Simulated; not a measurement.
Dy, 2 atoms in the cell. Symmetry: P6_3/mmc, No. 194, hexagonal system. The conventional cell has a = 3.590 Å, b = 3.590 Å, c = 5.647 Å, α = 90.00°, β = 90.00°, γ = 120.00°. Dy (site symmetry -6m2) has 12 Dy at 3.50 to 3.59 Å as nearest neighbours. 

* Program: an electronic-structure code
* Task: single point
* Functional: PBEsol
* Potentials or basis: built-in PAW
* Cutoff: 420 eV (not typed: the program's choice for these potentials)
* k mesh: 7 × 7 × 4
* Occupations: fermi-dirac, width 0.05 eV
* Spin: collinear spin, ferromagnetic start
* Starting moments: [1.25, 1.25] μB
* Fixed moment: 2.5 μB

Potentials or basis: built-in PAW.

Command:

```bash
$ dft run input.yaml --threads 2 --pin off --max-ram 5632MiB --backend cpu --events-out ev --progress --plain --runs-dir out
```

Hardware: 2 threads of AMD EPYC 9R45 96-Core Processor (Zen 5), on a shared host.

Problem. Estimate the wall time of this run.

Solution. It took 2.4 s on 2 threads of AMD EPYC 9R45 96-Core Processor (Zen 5), on a shared host, peak memory 0.38 GiB. Counts: scf iterations 24, plane waves 1225, k points 24, bands 26.
